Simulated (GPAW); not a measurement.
Runs of GPAW 26.7.0 on PtS2. Symmetry: P-3m1, No. 164, trigonal system. The conventional cell has a = 3.543 Å, b = 3.543 Å, c = 5.039 Å, α = 90.00°, β = 90.00°, γ = 120.00°. Pt (site symmetry -3m) is surrounded by 6 S at 2.34 Å. S (site symmetry 3m) has 3 Pt at 2.34 Å as nearest neighbours. 

```csv
level,potentials or basis,optimizer,fmax,max steps,gap on the mesh (eV),pressure (GPa),relaxed volume (Å³/atom),largest force (eV/Å)
RPBE+D3(BJ),"the program's PAW data sets (release 1.2.1) made for this functional, pw",BFGS,0.05 eV/Å,40,none,0.0,14.11,0.03
PBE+D3,"GPAW PAW data sets (gpaw-data 1.2.1), pw",FIRE,0.02 eV/Å,60,none,0.0,(b),-
PBE,"GPAW PAW data sets (gpaw-data 1.2.1), pw",BFGS,0.05 eV/Å,60,1.67,0.3,22.82,0.03
BP86,"PAW data sets generated in the run's folder for this functional, pw",BFGS,0.02 eV/Å,60,1.78,0.1,(a),0.01
```

Alike in all rows: task relaxation of cell and atoms; no spin polarisation; cell relaxed; k mesh 6 × 6 × 4; cutoff (eV) 600; smearing fermi-dirac 0.05 eV.

Question: Fill in the values left out.

Answer: (a) 24.30; (b) 17.29.

Caveats: the real-space grid changes only in steps as the cell moves; the volume moved by over 15 % at a fixed basis, so the end points are rough (some runs); pairwise dispersion overbinds metals, which lowers pressure and volume (some runs); spin-orbit coupling is left out, which moves the levels of the heavy elements (some runs); the volume moved by -23 % from the deposited cell, more than functionals usually miss (some runs); this functional lacks dispersion, which binds the layers, so the pressure and a relaxed spacing across them are unreliable, and here the layers came unbound (some runs); the volume moved by +25 % from the deposited cell, more than functionals usually miss (some runs).

A k mesh can miss the band edges, and the runs leave out spin-orbit coupling on Pt.

A gap of «none» marks a metal or a gap under the smearing width.

Wall-clock times with 3 atoms in the input: RPBE+D3(BJ) cell relaxation, 2.7 min; BP86 cell relaxation, 5.3 min; PBE cell relaxation, 5.5 min; PBE+D3 cell relaxation, 13 min. They ran on one thread of Arm Neoverse V2. This isn't a like-for-like benchmark. The hosts were shared, so the times are rough.
